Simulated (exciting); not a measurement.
# PrSb (Fm-3m) in exciting: single point with PBE

Aim: the single point of PrSb with PBE.

Everything below comes from runs of exciting sodium. Logs are shortened: lines on timing, memory, paths and dates and some standing lists are left out, and cuts for length are marked.

### 1 The crystal as given

The structure is cubic, space group Fm-3m (No. 225). The conventional cell has a = 6.361 Å, b = 6.361 Å, c = 6.361 Å, α = 90.00°, β = 90.00°, γ = 90.00°. Around Pr (site symmetry m-3m) lie 6 Sb at 3.18 Å. Sb (site symmetry m-3m) has 6 Pr at 3.18 Å as nearest neighbours.

### 2 Single point, PBE, collinear spin, ferromagnetic start

Contents of input.xml:

```xml
<input>
  <title>PrSb</title>
  <structure speciespath="./" tshift="false">
    <crystal scale="1">
      <basevect>0.000000000000 6.010273939372 6.010273939372</basevect>
      <basevect>6.010273939372 0.000000000000 6.010273939372</basevect>
      <basevect>6.010273939372 6.010273939372 0.000000000000</basevect>
    </crystal>
    <species speciesfile="Pr.xml" rmt="2.3">
      <atom coord="0.000000000000 0.000000000000 0.000000000000" bfcmt="0 0 -8"/>
    </species>
    <species speciesfile="Sb.xml" rmt="2.3">
      <atom coord="0.500000000000 0.500000000000 0.500000000000" bfcmt="0 0 0"/>
    </species>
  </structure>
  <groundstate do="fromscratch" ngridk="7 7 7" rgkmax="9.5" gmaxvr="14" lmaxapw="10" lmaxmat="10" lmaxvr="8" xctype="GGA_PBE" stype="Gaussian" swidth="0.00040424" nempty="26" ValenceRelativity="iora*" epsengy="1e-05" epspot="1e-05" maxscl="90" tforce="true" outputlevel="normal">
    <spin reducebf="0.5"/>
  </groundstate>
</input>
```

Potentials or basis: all-electron LAPW+lo, shipped species files, valence relativity iora*.

On the command line:

```
$ OMP_NUM_THREADS=1 exciting_smp
```

INFO.OUT:

```text
================================================================================
EXCITING SODIUM started
All units are atomic (Hartree, Bohr, etc.)
================================================================================

********************************************************************************
* Ground-state run starting from atomic densities                              *
********************************************************************************

++++++++++++++++++++++++++++++++++++++++++++++++++++++++++++++++++++++++++++++++
+ Starting initialization                                                      +
++++++++++++++++++++++++++++++++++++++++++++++++++++++++++++++++++++++++++++++++

 Lattice vectors (cartesian) :
      0.0000000000      6.0102739394      6.0102739394
      6.0102739394      0.0000000000      6.0102739394
      6.0102739394      6.0102739394      0.0000000000

 Reciprocal lattice vectors (cartesian) :
     -0.5227037378      0.5227037378      0.5227037378
      0.5227037378     -0.5227037378      0.5227037378
      0.5227037378      0.5227037378     -0.5227037378

 Unit cell volume                           :     434.2229730111
 Brillouin zone volume                      :       0.5712507833

 Species :    1 (Pr)
     parameters loaded from                 :    Pr.xml
     name                                   :    praseodymium
     nuclear charge                         :     -59.00000000
     electronic charge                      :      59.00000000
     atomic mass                            :  256858.93260000
     muffin-tin radius                      :       2.30000000
     # of radial points in muffin-tin       :     450

     atomic positions (lattice) :
       1 :   0.00000000  0.00000000  0.00000000

     magnetic fields (cartesian) :
       1 :   0.00000000  0.00000000 -8.00000000

 Species :    2 (Sb)
     parameters loaded from                 :    Sb.xml
     name                                   :    antimony
     nuclear charge                         :     -51.00000000
     electronic charge                      :      51.00000000
     atomic mass                            :  221954.90190000
     muffin-tin radius                      :       2.30000000
     # of radial points in muffin-tin       :     400

     atomic positions (lattice) :
       1 :   0.50000000  0.50000000  0.50000000

     magnetic fields (cartesian) :
       1 :   0.00000000  0.00000000  0.00000000

 Total number of atoms per unit cell        :       2

 Spin treatment                             :    spin-polarised
 Global magnetic field (cartesian) :        0.00000000   0.00000000   0.00000000
 collinear magnetisation in z-direction

 Number of Bravais lattice symmetries       :      48
 Number of crystal symmetries               :      48

 k-point grid                               :       7    7    7
 Total number of k-points                   :      20
 k-point set is reduced with crystal symmetries

 R^MT_min * |G+k|_max (rgkmax)              :       9.50000000
 Species with R^MT_min                      :       1 (Pr)
 Maximum |G+k| for APW functions            :       4.13043478
 Maximum |G| for potential and density      :      14.00000000

 G-vector grid sizes                        :      40    40    40
 Total number of G-vectors                  :   20107

 Maximum angular momentum used for
     APW functions                          :      10
     computing H and O matrix elements      :      10
     potential and density                  :       8
     inner part of muffin-tin               :       2

 Total nuclear charge                       :    -110.00000000
 Total electronic charge                    :     110.00000000
 Total core charge                          :      82.00000000
 Total valence charge                       :      28.00000000

 Number of empty states                     :      26
 Total number of valence states             :      82

 Maximum Hamiltonian size                   :     565
 Maximum number of plane-waves              :     531
 Total number of local-orbitals             :      34

 Exchange-correlation type                  :      20
     Perdew-Burke-Ernzerhof, Phys. Rev. Lett. 77, 3865 (1996)
     Generalised gradient approximation (GGA)

 Smearing scheme                            :    Gaussian
 Smearing width                             :       0.00040424

 Using multisecant Broyden potential mixing

++++++++++++++++++++++++++++++++++++++++++++++++++++++++++++++++++++++++++++++++
+ Ending initialization                                                        +
++++++++++++++++++++++++++++++++++++++++++++++++++++++++++++++++++++++++++++++++

********************************************************************************
* Groundstate module started                                                   *
********************************************************************************
 Output level for this task is set to normal

++++++++++++++++++++++++++++++++++++++++++++++++++++++++++++++++++++++++++++++++
+ Self-consistent loop started                                                 +
++++++++++++++++++++++++++++++++++++++++++++++++++++++++++++++++++++++++++++++++
 Density and potential initialised from atomic data

++++++++++++++++++++++++++++++++++++++++++++++++++++++++++++++++++++++++++++++++
+ SCF iteration number :    1                                                  +
++++++++++++++++++++++++++++++++++++++++++++++++++++++++++++++++++++++++++++++++
 Total energy                               :    -15638.75678891
 _______________________________________________________________
 Fermi energy                               :         0.37113410
 Kinetic energy                             :     16839.32160772
 Coulomb energy                             :    -32092.98640414
 Exchange energy                            :      -379.06762229
 Correlation energy                         :        -6.02437020
 No external B-field energy in total energy
[... 359 lines left out ...]
 RMS change in effective potential (target) :  0.260660      ( 0.100000E-04)
 Absolute change in total energy   (target) :   258.532      ( 0.100000E-04)
 Charge distance                   (target) :  0.105426      ( 0.100000E-04)
 Abs. change in max-nonIBS-force   (target) :   0.00000      ( 0.500000E-04)

++++++++++++++++++++++++++++++++++++++++++++++++++++++++++++++++++++++++++++++++
[... 26 further cycles ...]
+ SCF iteration number :   37                                                  +
++++++++++++++++++++++++++++++++++++++++++++++++++++++++++++++++++++++++++++++++
 Total energy                               :    -15726.50808970
 _______________________________________________________________
 Fermi energy                               :         0.27527461
 Kinetic energy                             :     16783.12975478
 Coulomb energy                             :    -32122.16289401
 Exchange energy                            :      -381.43450878
 Correlation energy                         :        -6.04044169
 No external B-field energy in total energy
[... 364 lines left out ...]
 RMS change in effective potential (target) :  0.558934E-08  ( 0.100000E-04)
 Absolute change in total energy   (target) :  0.128698E-05  ( 0.100000E-04)
 Charge distance                   (target) :  0.156977E-08  ( 0.100000E-04)
 Abs. change in max-nonIBS-force   (target) :   0.00000      ( 0.500000E-04)

++++++++++++++++++++++++++++++++++++++++++++++++++++++++++++++++++++++++++++++++
| Convergency criteria checked for the last 2 iterations                       +
| Convergence targets achieved. Performing final SCF iteration                 +
++++++++++++++++++++++++++++++++++++++++++++++++++++++++++++++++++++++++++++++++
 Total energy                               :    -15726.50809320
 _______________________________________________________________
 Fermi energy                               :         0.27527461
 Kinetic energy                             :     16783.12975191
 Coulomb energy                             :    -32122.16289453
 Exchange energy                            :      -381.43450889
 Correlation energy                         :        -6.04044169
 No external B-field energy in total energy

 DOS at Fermi energy (states/Ha/cell)       :       200.77733835
[... 12 lines left out ...]
 Moments :
     interstitial                           :         0.10096381
     moment in muffin-tin spheres :
                  atom     1    Pr          :         1.98093418
                  atom     2    Sb          :        -0.06447798
     total moment in muffin-tins            :         1.91645620
     total moment                           :         2.01742001

++++++++++++++++++++++++++++++++++++++++++++++++++++++++++++++++++++++++++++++++
+ Self-consistent loop stopped                                                 +
++++++++++++++++++++++++++++++++++++++++++++++++++++++++++++++++++++++++++++++++
 STATE.OUT is written

--------------------------------------------------------------------------------
- Writing atomic positions and forces                                          -
--------------------------------------------------------------------------------

 Atomic positions (lattice) :
 atom     1  Pr  :     0.00000000    0.00000000    0.00000000
 atom     2  Sb  :     0.50000000    0.50000000    0.50000000

 Total atomic forces including IBS (cartesian) :
 atom     1  Pr  :    -0.00000000    0.00000000   -0.00000000
 atom     2  Sb  :     0.00000000   -0.00000000    0.00000000

 Atomic force components including IBS (cartesian) :
 atom     1  Pr  :    -0.00000000    0.00000000    0.00000000   HF force
                 :    -0.00000000    0.00000000   -0.00000000   core correction
                 :     0.00000000   -0.00000000   -0.00000000   IBS correction
 atom     2  Sb  :     0.00000000   -0.00000000   -0.00000000   HF force
                 :     0.00000000    0.00000000    0.00000000   core correction
                 :    -0.00000000    0.00000000    0.00000000   IBS correction

********************************************************************************
* Groundstate module stopped                                                   *
********************************************************************************

--------------------------------------------------------------------------------
- CAUTION! Warnings have been written in file WARNING.OUT !                    -
--------------------------------------------------------------------------------
================================================================================
| EXCITING SODIUM stopped                                                      =
================================================================================
```

Wall time 8.2 min (1 thread of Arm Neoverse V2, shared host); peak memory 0.2 GiB.

Results:

| Quantity | Value |
| --- | --- |
| Free energy | -427940.0865 eV |
| Band gap on the k mesh | none (metal or under the smearing width) |
| Net moment | 2.02 μB per cell |
| Site moments | Pr +1.98; Sb -0.06 μB |
| All electrons inside the program's atomic spheres | Pr 55.52; Sb 48.27 (radii Pr 2.3, Sb 2.3 bohr) |

Caveat: the magnetic or orbital state may not be the lowest; spin-orbit coupling is left out, which moves the levels of the heavy elements; without U or exact exchange the f levels are misplaced, which can close gaps and shift moments and volumes. The state reached can hang on the start; a lower one may exist.
